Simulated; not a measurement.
# What DFT gives for PaAs$_{2}$

```
CELL_PARAMETERS angstrom
3.95560 0.00000 0.00000
0.00000 3.95560 0.00000
0.00000 0.00000 8.10159
ATOMIC_POSITIONS crystal
As 0.00000 0.50000 0.33000
As 0.50000 0.00000 0.67000
As 0.00000 0.00000 0.00000
As 0.50000 0.50000 0.00000
Pa 0.00000 0.50000 0.73500
Pa 0.50000 0.00000 0.26500
```

Level: PBE, no spin polarisation; 420 eV; 9×9×4 Γ-centred mesh; fermi-dirac occupations (width 0.1 eV); the program, fixed geometry.

Question: What happens at the Fermi level?

Answer: It is a metal, with about 3.6 states/eV a cell as the mean within 0.25 eV of the Fermi level, mostly Pa f (66 %), As p (18 %) and Pa d (13 %).

Question: Is it stable against the elements?

Answer: -0.84 eV an atom against the elements' usual phases (free molecules for gases, crystals otherwise, with no correction for O₂ or N₂), so it is bound against them; other compounds may still compete. Relaxing would lower it.

Question: What do density and ELF say about some of the short contacts?

Answer: As–As at 2.80 Å: least valence density 0.31 e/Å³ and ELF 0.48 there. As–Pa at 2.85 Å: least valence density 0.38 e/Å³ and ELF 0.42 there. Both are smooth PAW fields, read partly inside the augmentation spheres.

Question: Which element gives electrons and which takes them?

Answer: Bader charges in e: Pa +1.64, As -1.10 to -0.54. In the mean Pa gives up most and As takes most.

Question: Is the cell too large or too small?

Answer: The pressure is 7.3 GPa (compression positive), so with the atoms held at these fractions the cell would first expand; the forces are large, so a full relaxation may end otherwise. The principal stresses 6.4, 7.8, 7.8 GPa differ, so its shape would change too.

Question: Which atom feels the largest force, and which way?

Answer: The largest is on Pa5 (and as large on other atoms): 1.35 eV/Å, components (0.00, 0.00, -1.35). It makes 79° with the line to a nearest neighbour, As2 at 2.85 Å.

Origin: a database entry at a rescaled volume.

Cost: the run behind this (6 atoms in its input) took 64 s of wall time on one thread (processor not recorded). The program was a development build.
